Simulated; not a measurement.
Here is a calculation.

input.yaml

```yaml
crystal:
  lattice:
    - [4.198, 0.0, 0.0]
    - [0.0, 4.198, 0.0]
    - [0.0, 0.0, 4.198]
  atoms:
    - { symbol: Tl, position: [0.0, 0.0, 0.0] }
    - { symbol: I, position: [0.5, 0.5, 0.5] }
kpoints:
  mp_grid: { grid: [6, 6, 6] }
  band_path:
    path:
      - [0.0, 0.0, 0.0]
      - [0.0, 0.5, 0.0]
      - [0.5, 0.5, 0.0]
      - [0.0, 0.0, 0.0]
      - [0.5, 0.5, 0.5]
      - [0.0, 0.5, 0.0]
    npoints: 10
scf:
  occupations: { method: fermi_dirac, width: 0.05 }
hamiltonian:
  xc: pbesol
  pseudopotentials:
    kind: all_electron
    lapw: { basis_error: 0.001 }
    relativity: none
output:
  forces: true
  stress: true
  eigenvalues: true
```

Potentials or basis: all-electron LAPW, non-relativistic.

Launch:

```sh
$ dft run input.yaml --threads 1 --pin off --max-ram 3072MiB --backend cpu --events-out ev --progress --plain --runs-dir out
```

Predict the pressure.

0.0 GPa.

What does it give for the band gap along the path?

None (metal or under the smearing width).

Levels at the corners of the path, in eV from the Fermi level:
```csv
point,band 26,band 27,band 28,band 29,band 30,band 31,band 32,band 33,band 34,band 35
Γ,-12.04,-3.63,-2.50,-2.50,-2.50,3.78,3.78,5.25,5.25,5.25
X,-11.60,-6.00,-1.89,-1.89,0.03,0.59,3.24,3.24,4.86,6.66
M,-11.16,-4.41,-4.41,-3.37,-1.69,3.33,3.33,4.79,5.20,6.94
Γ,-12.04,-3.63,-2.50,-2.50,-2.50,3.78,3.78,5.25,5.25,5.25
R,-10.99,-3.38,-3.38,-3.38,-1.95,-0.03,-0.03,-0.03,10.93,10.93
X,-11.60,-6.00,-1.89,-1.89,0.03,0.59,3.24,3.24,4.86,6.66
```

Caveat: relativity is left out, which matters for the heavier elements; spin-orbit coupling is left out, which moves the levels of the heavy elements.

Cost: the PBEsol band structure behind this (2 atoms in its input) took 12 s on one thread of Arm Neoverse V1, with a peak memory of 0.26 GiB. The host was shared with other jobs. The program was a development build.
